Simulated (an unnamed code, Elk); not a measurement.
**ZnPd: near-edge spectrum at the Zn L3 edge**

```xyz
2
Lattice="2.8991 0.0000 0.0000 0.0000 2.8991 0.0000 0.0000 0.0000 3.3460" Properties=species:S:1:pos:R:3 pbc="T T T"
Zn    1.4496    1.4496    1.6730
Pd    0.0000    0.0000    0.0000
```

Atoms are numbered in the order listed.

The cell is COD entry 1538775, as deposited and not checked against the literature; nothing was relaxed.

Spin polarisation is left out, and whether a magnetic state lies lower isn't shown here.

These are results of DFT, PBE, all-electron APW+lo, Dirac cores, scalar-relativistic bands with second-variational spin-orbit coupling in Elk 11.2.3 with local patches, not measurements.

The runs use a Γ-centred 11×11×10 k mesh, Fermi–Dirac smearing of 0.272 eV, R·Kmax = 8 on the mean sphere radius, lmax = 10, no spin polarisation; the unnamed code's LAPW agrees with Elk's plain run of this crystal in finding no gap (where the two part, Elk's levels and gaps are left out); second-variational spin–orbit splittings of p shells run somewhat low.

The Zn 2p shell is put among the bands by a local orbital, and Im ε is summed over dipole transitions between independent particles: no core hole and no many-body shifts, Lorentzian width 0.27 eV, then smoothed by a Gaussian of σ = 0.45 eV. The mean is that of the xx, yy and zz components. Energies count from the threshold (the core level to the lowest empty state), 993 eV on the Kohn–Sham scale; measured edges lie higher. Transitions from the deeper spin–orbit partner start 23.5 eV higher and lie outside the range shown. Heights depend on the basis, and the smearing of the occupations adds weight just under the threshold. Peak positions grow less certain, by 1 to 2 eV, past some 12 eV over an onset, and fine ripples come from the finite k mesh.

Question: Where do the distinct peaks (prominence of 5 units or more within the range shown) of the orientation-averaged spectrum lie (height, with the largest as 100)?

Answer: 6.3 eV (67), 11.8 eV (89), 14.6 eV (100).

Question: Tabulate the spectrum, scaled to 100 at the maximum of the mean.

Answer: 
```tsv
E − threshold (eV)	mean	E ∥ x	E ∥ y	E ∥ z
-1.4	4	4	4	4
-0.3	15	15	15	14
0.8	32	33	33	30
1.8	36	38	38	34
2.9	35	36	36	34
4.0	50	49	49	50
5.0	63	61	61	67
6.1	67	68	68	66
7.1	64	65	65	62
8.2	66	66	66	66
9.3	67	68	68	66
10.3	83	81	81	87
11.4	86	83	83	92
12.5	81	80	80	83
13.5	85	89	89	76
14.6	100	103	103	95
15.7	90	94	94	83
16.7	81	79	79	85
17.8	69	68	68	70
```

Wall-clock with 2 atoms in the input: unnamed code, 42 s, on one thread (processor not recorded). The unnamed code was a development build.
